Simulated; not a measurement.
Structure from Materials Project entry mp-1066131 (possibly hypothetical), not relaxed further.

An input for YTlS2: DFT, r2SCAN, all-electron LAPW, scalar-relativistic.

Command: `dft run input.yaml --threads 1 --pin off --max-ram 4096MiB --backend cpu --events-out ev --progress --plain --runs-dir out` The run took 76 s on 1 thread of Intel(R) Xeon(R) Platinum 8259CL CPU @ 2.50GHz (Skylake/Cascade Lake), on a shared host.

```yaml
crystal:
  lattice:
    - [2.009912789, 1.1604236898, 7.48821955]
    - [-2.009912789, 1.1604236898, 7.48821955]
    - [0.0, -2.3208473795, 7.48821955]
  atoms:
    - { symbol: "Y", position: [0.0, 0.0, 0.0] }
    - { symbol: Tl, position: [0.5, 0.5, 0.5] }
    - { symbol: S, position: [0.73286528, 0.73286528, 0.73286528] }
    - { symbol: S, position: [0.26713472, 0.26713472, 0.26713472] }
kpoints:
  mp_grid: { grid: [7, 7, 7] }
  band_path:
    path:
      - [0.0, 0.0, 0.0]
      - [0.5, 0.5, 0.5]
      - [0.817323575, 0.182676425, 0.5]
      - [0.5, -0.182676425, 0.182676425]
      - [0.5, 0.0, 0.0]
      - [0.0, 0.0, 0.0]
      - [0.3413382125, -0.3413382125, 0.0]
      - [0.6586617875, 0.0, 0.3413382125]
      - [0.5, 0.0, 0.5]
    npoints: 14
scf:
  occupations: { method: fermi_dirac, width: 0.01 }
hamiltonian:
  xc: r2scan
  pseudopotentials: { kind: all_electron, lapw: { basis_error: 0.001 } }
output:
  forces: true
  stress: true
  eigenvalues: true
  populations: true
  dos: { projected: true, de: 0.2, e_range: [-14, 8] }
```

Set-up and iterations as logged by the program (the results part is left out, to be predicted):

```
Y: projections on atomic orbitals take those of the free atom 1s2 2s2 2p6 3s2 3p6 3d10 4s2 4p6 4d1 5s2, of charge +0.00 (hamiltonian.pseudopotentials.projection_atoms)
Tl: projections on atomic orbitals take those of the free atom 1s2 2s2 2p6 3s2 3p6 3d10 4s2 4p6 4d10 4f14 5s2 5p6 5d10 6s2 6p1, of charge +0.00 (hamiltonian.pseudopotentials.projection_atoms)
S: projections on atomic orbitals take those of the free atom 1s2 2s2 2p6 3s2 3p4, of charge +0.00 (hamiltonian.pseudopotentials.projection_atoms)
LAPW: plane waves up to 7.036 Å⁻¹, error target 1.0e-3 eV per atom; small_component_spin mean_spin; S in spheres of 1.265 Å, 14 of its electrons in bands, Dirac shells []; Y in spheres of 1.491 Å, 27 of its electrons in bands, Dirac shells []; Tl in spheres of 1.622 Å, 35 of its electrons in bands, Dirac shells []
Engine: dft
Pseudopotentials: kind: all_electron
Pseudopotential: Y, LAPW, valence charge 27, Koelling and Harmon's equation, gaussian nucleus
Pseudopotential: Tl, LAPW, valence charge 35, Koelling and Harmon's equation, gaussian nucleus
Pseudopotential: S, LAPW, valence charge 14, Koelling and Harmon's equation, gaussian nucleus
Functional definition: r2SCAN
  parameter k0 = 0.174
  parameter k1 = 0.065
  parameter a1 = 4.9479
  exchange = r2scan_x(k0 = k0, k1 = k1, a1 = a1)
  correlation = r2scan_c
Crystal: 4 atoms, lattice volume = 104.791 Å³
Basis set: ecut = 188.60287584372423 eV, 611 PW (Γ), FFT grids on a1−a3, a2−a3, a3, exchange–correlation at level 3
Bands: 54, of which v1, the nominal top of the filled ones, is band 45 counted from 1 (44 counted from 0)
Symmetry: 12 space group operations
Space group: R-3m (ITA 166), of the structure as read, at distance tolerance 4.7e-5 Å
k-points: 44 of 343
Non-local potential: Y, projectors of the file, none
Non-local potential: Tl, projectors of the file, none
Non-local potential: S, projectors of the file, none
Initial density: superposition of atomic densities (chi_scale 0.1, normalization cell, long waves kept (reshape's long-wave potential 0.07 eV rms))
Initial wavefunctions: plane waves of lowest kinetic energy (no species holds an atomic orbital)
Functional: x = r2scan, c = r2scan; τ floored in thin density (d = 2e-4 eV/Å³)
iter 1 solved again at ethr=4.06e-3 eV; its pass at ethr=1.00e-1 eV (dr2=3.66e0 eV) is discarded
SCF iter   1: F=—  HF=-664716.908767 eV  |F-HF|=—  |Δ(HF+E_count)|=         —  Δρ=3.70e-2  dr2=3.66e0  dr2_τ=1.09e0  ethr=4.06e-3  ⟨swp⟩=2.0  Hψ=14678  notcnv=0
SCF iter   2: F=—  HF=-664715.936674 eV  |F-HF|=—  |Δ(HF+E_count)|=   9.72e-1  Δρ=1.67e-2  dr2=8.10e-1  dr2_τ=7.67e-2  ethr=4.06e-3  ⟨swp⟩=2.7  Hψ=7016  notcnv=0
SCF iter   3: F=—  HF=-664715.886839 eV  |F-HF|=—  |Δ(HF+E_count)|=   4.98e-2  Δρ=7.49e-3  dr2=1.35e-1  dr2_τ=1.64e-2  ethr=9.00e-4  ⟨swp⟩=3.0  Hψ=7472  notcnv=0
iter 4 solved again at ethr=2.72e-6 eV; its pass at ethr=1.50e-4 eV (dr2=2.44e-3 eV) is discarded
SCF iter   4: F=—  HF=-664715.901786 eV  |F-HF|=—  |Δ(HF+E_count)|=         —  Δρ=1.43e-3  dr2=2.45e-3  dr2_τ=6.59e-2  ethr=2.72e-6  ⟨swp⟩=2.0  Hψ=12625  notcnv=0
the basis was enlarged: its passes take 1.6 MiB over the memory plan, 1 of 1 planned eigensolver slots
SCF iter   5: F=—  HF=-664715.902368 eV  |F-HF|=—  |Δ(HF+E_count)|=   5.82e-4  Δρ=4.59e-4  dr2=2.23e-4  dr2_τ=1.23e-2  ethr=2.72e-6  ⟨swp⟩=3.0  Hψ=7714  notcnv=0
SCF iter   6: F=—  HF=-664715.902365 eV  |F-HF|=—  |Δ(HF+E_count)|=   3.17e-6  Δρ=2.30e-4  dr2=7.10e-5  dr2_τ=3.19e-3  ethr=2.48e-7  ⟨swp⟩=3.0  Hψ=7450  notcnv=0
SCF iter   7: F=—  HF=-664715.902367 eV  |F-HF|=—  |Δ(HF+E_count)|=   1.40e-6  Δρ=1.02e-4  dr2=1.23e-5  dr2_τ=5.69e-6  ethr=7.89e-8  ⟨swp⟩=3.0  Hψ=7342  notcnv=0
SCF iter   8: F=—  HF=-664715.902359 eV  |F-HF|=—  |Δ(HF+E_count)|=   7.91e-6  Δρ=2.75e-5  dr2=1.18e-6  dr2_τ=6.69e-6  ethr=1.37e-8  ⟨swp⟩=3.0  Hψ=7438  notcnv=0
SCF iter   9: F=—  HF=-664715.902359 eV  |F-HF|=—  |Δ(HF+E_count)|=   3.06e-7  Δρ=5.89e-6  dr2=5.83e-8  dr2_τ=2.86e-7  ethr=1.31e-9  ⟨swp⟩=3.0  Hψ=7311  notcnv=0
SCF iter  10: F=-664715.902359 eV  HF=-664715.902359 eV  |F-HF|=2.21e-9  |Δ(HF+E_count)|=   1.47e-8  Δρ=1.80e-6  dr2=5.98e-9  dr2_τ=4.82e-9  ethr=6.48e-11  ⟨swp⟩=3.0  Hψ=7348  notcnv=0
```

Q: What pressure will this run report?

A: 0.06 GPa (positive in compression).

Q: How large will the largest force be?

A: 0.008 eV/Å.

Q: Is there a band gap?

A: 1.79 eV, indirect from T (0.5, 0.5, 0.5) to F (0.5, 0, 0.5).
